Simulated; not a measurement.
# TiO2 with a defect (O vacancy): a single-point run

Wanted: field gradients for TiO2 with a defect (O vacancy).

Computed with an electronic-structure code (DFT, PBE, plane-wave PAW, default files, scalar-relativistic, unless a step's input says otherwise).

## 1. Starting point

Symmetry: P1, No. 1, triclinic system. Conventional cell: a = 7.778 Å, b = 7.778 Å, c = 8.573 Å, α = 109.39°, β = 111.91°, γ = 102.87°. Ti (site symmetry 1) has 6 O at 1.82 to 2.11 Å as nearest neighbours. Ti (site symmetry 1) has 5 O at 1.82 to 2.11 Å as nearest neighbours. Ti (site symmetry 1) is surrounded by 5 O at 1.92 to 2.11 Å. Only part of the 47 independent sites is listed.

The input asks for a charge of +2 e on the cell.

Coordinates:

```
CELL_PARAMETERS angstrom
-5.29720 4.84900 4.68275
3.88080 -4.84900 4.68275
5.29720 4.84900 -4.68275
ATOMIC_POSITIONS crystal
Ti 0.13150 0.26350 0.17700
Ti 0.63150 0.76350 0.17700
Ti 0.63150 0.26350 0.67700
Ti 0.13150 0.76350 0.67700
Ti 0.41350 0.48650 0.61800
Ti 0.91350 0.98650 0.61800
Ti 0.91350 0.48650 0.11800
Ti 0.41350 0.98650 0.11800
Ti 0.86850 0.73650 0.82300
Ti 0.36850 0.23650 0.82300
Ti 0.36850 0.73650 0.32300
Ti 0.86850 0.23650 0.32300
Ti 0.58650 0.51350 0.38200
Ti 0.08650 0.01350 0.38200
Ti 0.08650 0.51350 0.88200
Ti 0.58650 0.01350 0.88200
O 0.31450 0.16900 0.20150
O 0.81450 0.66900 0.20150
O 0.81450 0.16900 0.70150
O 0.31450 0.66900 0.70150
O 0.53250 0.58100 0.89550
O 0.03250 0.08100 0.89550
O 0.03250 0.58100 0.39550
O 0.53250 0.08100 0.39550
O 0.68550 0.83100 0.79850
O 0.18550 0.33100 0.79850
O 0.18550 0.83100 0.29850
O 0.68550 0.33100 0.29850
O 0.46750 0.41900 0.10450
O 0.96750 0.91900 0.10450
O 0.96750 0.41900 0.60450
O 0.46750 0.91900 0.60450
O 0.09500 0.94400 0.57600
O 0.09500 0.44400 0.07600
O 0.59500 0.94400 0.07600
O 0.13200 0.30600 0.40100
O 0.63200 0.80600 0.40100
O 0.63200 0.30600 0.90100
O 0.13200 0.80600 0.90100
O 0.40500 0.55600 0.42400
O 0.90500 0.05600 0.42400
O 0.90500 0.55600 0.92400
O 0.40500 0.05600 0.92400
O 0.86800 0.69400 0.59900
O 0.36800 0.19400 0.59900
O 0.36800 0.69400 0.09900
O 0.86800 0.19400 0.09900
```

## 2. Input and run

File input.yaml:

```yaml
crystal:
  lattice:
    - [-5.2971993865, 4.849, 4.6827502206]
    - [3.8808006135, -4.849, 4.6827502206]
    - [5.2971993865, 4.849, -4.6827502206]
  atoms:
    - { symbol: Ti, position: [0.1315, 0.2635, 0.177] }
    - { symbol: Ti, position: [0.6315, 0.7635, 0.177] }
    - { symbol: Ti, position: [0.6315, 0.2635, 0.677] }
    - { symbol: Ti, position: [0.1315, 0.7635, 0.677] }
    - { symbol: Ti, position: [0.4135, 0.4865, 0.618] }
    - { symbol: Ti, position: [0.9135, 0.9865, 0.618] }
    - { symbol: Ti, position: [0.9135, 0.4865, 0.118] }
    - { symbol: Ti, position: [0.4135, 0.9865, 0.118] }
    - { symbol: Ti, position: [0.8685, 0.7365, 0.823] }
    - { symbol: Ti, position: [0.3685, 0.2365, 0.823] }
    - { symbol: Ti, position: [0.3685, 0.7365, 0.323] }
    - { symbol: Ti, position: [0.8685, 0.2365, 0.323] }
    - { symbol: Ti, position: [0.5865, 0.5135, 0.382] }
    - { symbol: Ti, position: [0.0865, 0.0135, 0.382] }
    - { symbol: Ti, position: [0.0865, 0.5135, 0.882] }
    - { symbol: Ti, position: [0.5865, 0.0135, 0.882] }
    - { symbol: O, position: [0.3145, 0.169, 0.2015] }
    - { symbol: O, position: [0.8145, 0.669, 0.2015] }
    - { symbol: O, position: [0.8145, 0.169, 0.7015] }
    - { symbol: O, position: [0.3145, 0.669, 0.7015] }
    - { symbol: O, position: [0.5325, 0.581, 0.8955] }
    - { symbol: O, position: [0.0325, 0.081, 0.8955] }
    - { symbol: O, position: [0.0325, 0.581, 0.3955] }
    - { symbol: O, position: [0.5325, 0.081, 0.3955] }
    - { symbol: O, position: [0.6855, 0.831, 0.7985] }
    - { symbol: O, position: [0.1855, 0.331, 0.7985] }
    - { symbol: O, position: [0.1855, 0.831, 0.2985] }
    - { symbol: O, position: [0.6855, 0.331, 0.2985] }
    - { symbol: O, position: [0.4675, 0.419, 0.1045] }
    - { symbol: O, position: [0.9675, 0.919, 0.1045] }
    - { symbol: O, position: [0.9675, 0.419, 0.6045] }
    - { symbol: O, position: [0.4675, 0.919, 0.6045] }
    - { symbol: O, position: [0.095, 0.944, 0.576] }
    - { symbol: O, position: [0.095, 0.444, 0.076] }
    - { symbol: O, position: [0.595, 0.944, 0.076] }
    - { symbol: O, position: [0.132, 0.306, 0.401] }
    - { symbol: O, position: [0.632, 0.806, 0.401] }
    - { symbol: O, position: [0.632, 0.306, 0.901] }
    - { symbol: O, position: [0.132, 0.806, 0.901] }
    - { symbol: O, position: [0.405, 0.556, 0.424] }
    - { symbol: O, position: [0.905, 0.056, 0.424] }
    - { symbol: O, position: [0.905, 0.556, 0.924] }
    - { symbol: O, position: [0.405, 0.056, 0.924] }
    - { symbol: O, position: [0.868, 0.694, 0.599] }
    - { symbol: O, position: [0.368, 0.194, 0.599] }
    - { symbol: O, position: [0.368, 0.694, 0.099] }
    - { symbol: O, position: [0.868, 0.194, 0.099] }
total_charge: 2
kpoints:
  mp_grid: { grid: [3, 3, 3] }
scf:
  occupations: { method: fixed }
  max_iter: 75
hamiltonian:
  xc: pbe
  pseudopotentials: { kind: paw }
output:
  forces: true
  stress: true
  populations: true
  efg:
    quadrupole_moments_barn: { Ti: 0.247, O: -0.02558 }
    contact_densities: true
```

Started as:

```console
$ dft run input.yaml --threads 4 --pin off --max-ram 8192MiB --backend cpu --events-out ev --progress --plain --runs-dir out
```

**Question.** How will this run end, and is anything wrong with its input?

This run ends as converged, with warnings (band overlap at count, metallic iterate). It gives a pressure of 34 GPa and a largest force of 6.8 eV/Å, which is large; a structure far from rest gives such values too, whatever the setting.

In the input, scf.occupations.method is fixed; scf.occupations.width is missing. What could go wrong: fixed occupations where they can't hold. It still converged here, which does not make the setting sound.

The test: set scf.occupations.method to fermi_dirac and scf.occupations.width to 0.01.

Timing: of two timed runs behind this (inputs of 47 atoms), the shorter needed 38 s of wall time and the longer 42 s, on 4 threads of Intel Xeon 6975P-C (Granite Rapids). The hosts were shared, so the times are rough. The program was a development build.
